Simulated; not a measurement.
Cell and atoms are relaxed with the symmetry kept. Start:

```
CELL_PARAMETERS angstrom
-1.82936 2.73741 2.80789
1.82936 -2.73741 2.80789
1.82936 2.73741 -2.80789
ATOMIC_POSITIONS crystal
Na 0.57421 0.57421 0.00000
N 0.11202 0.11202 0.00000
O 0.18438 0.98988 0.19450
O 0.79539 0.98988 0.80550
```

Theory: DFT PBE+D3(BJ), scalar-relativistic, plane waves, PAW.

Settings: cutoff 420 eV, Γ-centred mesh 8×8×8 on the computed 4-atom cell, Gaussian smearing of 0.02 eV; no spin polarisation.

What does it relax to?

The volume drops by 0.72 Å³/atom to 13.34 Å³/atom, and the energy falls by 3.0 meV/atom. Final structure:
```
Na N O
1.0
    -1.76999    2.71695    2.77334
     1.76999   -2.71695    2.77334
     1.76999    2.71695   -2.77334
Na N O
1 1 2
Direct
  0.57507 0.57507 0.00000
  0.11286 0.11286 0.00000
  0.18468 0.98903 0.19564
  0.79339 0.98903 0.80436
```

Cost: 1 run of about 2.2 core-minutes, on Intel Xeon Platinum 8259CL (Skylake/Cascade Lake) (shared hosts).